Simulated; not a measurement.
**ZrSeS under changes of volume**

One of the cells (25.311 Å³/atom); the others are scaled copies at fixed shape and fractional positions:

```
CELL_PARAMETERS angstrom
3.75002 0.00000 0.00000
-1.87501 3.24762 0.00000
0.00000 0.00000 6.23482
ATOMIC_POSITIONS crystal
Zr 0.00000 0.00000 0.01251
Se 0.66667 0.33333 0.75338
S 0.33333 0.66667 0.23411
```

The cell comes from a database or a generator and needn't be the stable form of this composition.

```yaml
Program: an electronic-structure code
Functional: PBE
Potentials_or_basis: all-electron LAPW, scalar-relativistic
Cutoff: 231 eV (chosen from the basis error)
Basis_error_allowed: 0.001 eV/atom
k_mesh: 8 × 8 × 5
Occupations: fermi-dirac, width 0.05 eV
Spin: no spin polarisation
```

| volume (Å³/atom) | energy over the lowest point (meV/atom) | pressure (GPa) | gap on the mesh (eV) | largest force (eV/Å) |
| --- | --- | --- | --- | --- |
| 23.792 | 30.78 | 6.3 | 0.63 | 0.881 |
| 24.298 | 14.38 | 4.2 | 0.66 | 0.612 |
| 24.804 | ? | ? | ? | ? |
| 25.311 | 0.00 | 0.5 | 0.71 | 0.131 |
| 25.817 | 0.86 | -1.0 | 0.73 | 0.183 |
| 26.323 | 6.41 | -2.4 | 0.75 | 0.377 |
| 26.829 | 16.18 | -3.7 | 0.77 | 0.557 |

What does the run at 24.804 Å³/atom give?

Energy over the lowest point 4.32 meV/atom; pressure 2.2 GPa; gap on the mesh 0.68 eV; largest force 0.363 eV/Å.

Worked out: A Birch-Murnaghan fit of order 3 (a polynomial in V^(-2/3)) to the other rows has its minimum at 25.47 Å³/atom with B0 = V·E''(V) = 80 GPa and B' = 4.1 at fixed shape and positions, which overstates the stiffness. It gives 4.33 meV/atom at 24.804 Å³/atom, against the run's 4.32, and -dE/dV = 2.2 GPa, against 2.2. A straight line through the other rows of the gap, of slope 1.16 eV per unit of ln V, gives 0.68 eV, against the run's 0.68.

Energies are extrapolated to zero smearing.

Caveats: an odd mesh through Γ misses points on the zone boundary, where band edges often lie; this functional lacks dispersion, which binds the layers, so the pressure and a relaxed spacing across them are unreliable. Spin-orbit coupling on Se, Zr is left out.

The runs don't all hold the same shells in valence.

Timing: 7 timed runs behind this (PBE single point; inputs of 3 atoms) needed 29 to 31 s of wall time each (median 29 s), on 2 threads of Arm Neoverse V1. Launch command: `dft run input.yaml --threads 2 --pin off --max-ram 6144MiB --backend cpu --events-out ev --progress --plain --runs-dir out`. The hosts were shared, and the program was a development build.
